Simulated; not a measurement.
Ag3SbS3, a database entry at a rescaled volume

```
Sb Ag S
1.0
     5.58304    3.22337    2.93853
    -5.58304    3.22337    2.93853
     0.00000   -6.44674    2.93853
Sb Ag S
2 6 6
Cartesian
  0.0000 0.0000 0.0000
  0.0000 0.0000 4.4078
  1.0647 -3.5157 4.8639
  2.5124 2.6799 4.8639
  -3.5771 0.8358 4.8639
  -2.0060 -2.3876 6.3331
  -1.0647 2.9310 6.3331
  3.0707 -0.5435 6.3331
  1.9111 0.9738 3.1815
  -1.7989 1.1682 3.1815
  -0.1122 -2.1419 3.1815
  0.1122 4.3048 4.6508
  3.6720 -2.2496 4.6508
  -3.7842 -2.0552 4.6508
```

Single point with r2SCAN, no spin polarisation. Cutoff 500 eV, PAW datasets, 4×4×4 Γ-centred k mesh, fermi-dirac filling (width 0.1 eV).

- Electronic structure: The gap is 1.26 eV, indirect (the least direct gap found is 1.88 eV).
- Stress: The pressure is -0.6 GPa (compression positive), so with the atoms held at these fractions the cell would first shrink.
- Charges: Bader charges in e: Ag +0.41, Sb +1.16, S -0.80. In the mean Sb gives up most and S takes most.
- Forces: The largest is on S9 (and as large on other atoms): 0.20 eV/Å, components (0.03, 0.20, 0.04). It makes 33° with the line to a nearest neighbour, Ag4 at 2.47 Å, pointing towards it.

Origin: a database entry at a rescaled volume. Caveats: no spin-orbit coupling, which can shift this gap by tenths of an eV.

Cost: the run behind this (14 atoms in its input) took 6.8 min on one thread (processor not recorded). Command: `dft run input.yaml --threads 1 --pin off --max-ram 2560MiB --backend cpu --events-out ev --progress --plain --runs-dir out`. The program was a development build.
